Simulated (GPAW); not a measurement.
Set up this calculation in GPAW 26.7.0, as an ASE script.

```yaml
Task: band structure
Functional: r2SCAN
Potentials_or_basis: GPAW PAW data sets (gpaw-data 1.2.1)
Cutoff: 600 eV
Basis: pw
k_mesh: 9 × 9 × 9
Occupations: fermi-dirac, width 0.05 eV
Spin: collinear spin, ferromagnetic start
Starting_moments: "[1.0, 1.0] μB"
Maxiter: 150
Band_path: GXMGRX,MR
Band_points: 80
```

Crystal: TiNi.

```
Ni Ti
1.0
     2.98807    0.00000    0.00000
     0.00000    2.98807    0.00000
     0.00000    0.00000    2.98807
Ni Ti
1 1
Direct
  0.00000 0.00000 0.00000
  0.50000 0.50000 0.50000
```

The cell comes from a database or a generator and needn't be the stable form of this composition.

These files were run (other wordings do the same):

run.py

```python
from ase import Atoms
from ase.dft.bandgap import bandgap
from ase.io import write
from ase.units import GPa
from gpaw import GPAW, PW

atoms = Atoms(['Ni', 'Ti'],
              cell=[[2.98806613, 0.0, 0.0],
                    [0.0, 2.98806613, 0.0],
                    [0.0, 0.0, 2.98806613]],
              scaled_positions=[[0.0, 0.0, 0.0],
                                [0.5, 0.5, 0.5]],
              pbc=True)
atoms.set_initial_magnetic_moments([1.0, 1.0])

calc = GPAW(mode=PW(600),
            xc='MGGA_X_R2SCAN+MGGA_C_R2SCAN',
            kpts={'size': (9, 9, 9), 'gamma': True},
            occupations={'name': 'fermi-dirac', 'width': 0.05},
            nbands=27,
            convergence={'density': 1e-05, 'energy': 1e-05},
            maxiter=150,
            txt='gpaw.txt')
atoms.calc = calc
energy = atoms.get_potential_energy()
forces = atoms.get_forces()
stress = atoms.get_stress()
calc.write('gs.gpw')
write('result.traj', atoms)
print(f'Energy: {energy:.6f} eV')
print('Forces (eV/A):')
print(forces.round(4))
print('Stress (GPa):', (stress / GPa).round(3))
print('Moments:', calc.get_magnetic_moments().round(3))
print('Fermi level:', round(calc.get_fermi_level(), 4), 'eV')
print(f'Gap: {bandgap(calc)[0]:.4f} eV, direct: {bandgap(calc, direct=True)[0]:.4f} eV')

path = atoms.cell.bandpath('GXMGRX,MR', npoints=80, eps=1e-4)
bs_calc = calc.fixed_density(kpts=path, symmetry='off', nbands=38,
                             convergence={'bands': 'CBM+6.0', 'eigenstates': 1e-6}, txt='bands.txt')
bs = bs_calc.band_structure()
bs.write('bs.json')
print(f'Gap on the path: {bandgap(bs_calc)[0]:.4f} eV')
```

Potentials or basis: GPAW PAW data sets (gpaw-data 1.2.1), pw.

The run is started by

```console
$ OMP_NUM_THREADS=1 python run.py
```

It gave:

The pressure is 1.5 GPa. The band gap along the path is none (metal or under the smearing width). The net moment is 0.52 μB per cell and the site moments are Ni +0.19; Ti +0.23 μB.

Caveat: the stock nickel data set gives pressures a few GPa off other programs; the PAW data sets were made with another functional, which shifts forces and pressure a little.

It took 5.3 min on 1 thread of Arm Neoverse V1 (shared host), peak memory 0.44 GiB.
